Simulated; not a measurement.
This script drives the DFT code, driven from Python.

Script `fdcheck_zrn.py`:
```python
"""Forces and pressure of ZrN against finite differences of the energy, atoms off their sites."""

import dft as az
import numpy as np

vectors0 = np.array([
    [0.0, 2.3, 2.3],
    [2.3, 0.0, 2.3],
    [2.3, 2.3, 0.0],
])
sites = [
    ("Zr", (0.53011, 0.51207, 0.46051)),
    ("N", (0.99225, 0.01514, 0.99353)),
]


def build(cell):
    crystal = az.Crystal(lattice=az.Lattice.of(cell))
    for symbol, position in sites:
        crystal = crystal.atom(symbol, position)
    return crystal

def solve(crystal):
    return (
        crystal.calculation()
        .occupations(az.OccupationsMethod.GAUSSIAN, width=0.02)
        .functional(az.Functional.PBESOL)
        .basis(540, xc_grid=2)  # plane waves up to this kinetic energy
        .kpoints(7, 7, 7)
        .scf(tolerance=1e-09)
        .forces()  # eV per angstrom
        .stress()  # positive in compression
        .run(threads=1)
    ).report


centre = solve(build(vectors0))
start = build(vectors0)
# move one atom both ways along a Cartesian axis
print(f"force on atom 0 along z: analytic {centre['forces_ev_ang'][0][2]:.4f} eV/A")
for h in (0.004, 0.016):
    shift = np.eye(3)[2] * h @ np.linalg.inv(vectors0)
    plus, minus = (solve(start.move(0, to=np.array(sites[0][1]) + sign * shift))["lagrangian_ev"] for sign in (1, -1))
    print(f"  step {h} A: numerical {-(plus - minus) / (2 * h):.4f} eV/A")
# P = -dF/dV; the difference feels the change of the plane-wave count with the cell
volume = abs(np.linalg.det(vectors0))
larger, smaller = (solve(build(vectors0 * (1 + sign * 0.005) ** (1 / 3)))["lagrangian_ev"] for sign in (1, -1))
numerical = -(larger - smaller) / (0.01 * volume) * 160.21766
print(f"pressure: analytic {np.trace(centre['stress_gpa']) / 3:.3f}, numerical {numerical:.3f} GPa")
```

It is started by `python fdcheck_zrn.py`. How long does it take on 1 thread of Intel(R) Xeon(R) Processor @ 2.30GHz (shared host), and how much memory does it need?

It took about 50 s, with a peak of 0.57 GiB, for 7 runs of the engine.

Output of `python fdcheck_zrn.py`:
```text
DeckWarning: output.stress: scf.convergence.dr2_threshold = 1e-9 eV is looser than the 2e-10 eV advised for a printed stress (1e-10 eV for each atom of the cell: 2). What an SCF threshold leaves in a stress goes as its square root, and in the free energy as the threshold itself, and one threshold admits the most on a small cell: of the crystals measured, under no hybrid functional and no lock of the moments, on runs that ended without the residual-converged pass, on stresses that held no [...]
force on atom 0 along z: analytic -0.7515 eV/A
  step 0.004 A: numerical -0.7513 eV/A
  step 0.016 A: numerical -0.7489 eV/A
pressure: analytic -6.241, numerical -6.235 GPa
```
(Warnings from the package without file and line, shortened.)

Caveats:
- The settings weren't tested for convergence.
- The run is spin-unpolarised.
- The mesh is modest for a metal, so energies can be off by several to tens of meV an atom and pressures by half a GPa or more; differences at equal mesh fare better.
- Of the deposited cell: the entry's cell lengths or inner coordinates differ somewhat from later room-temperature determinations.
- Pressure is positive in compression.
- The cell is a database structure, distorted on purpose.
- The central difference errs as the square of the step, so the shorter step is the fairer test; what remains comes from the finite grid and the SCF threshold.
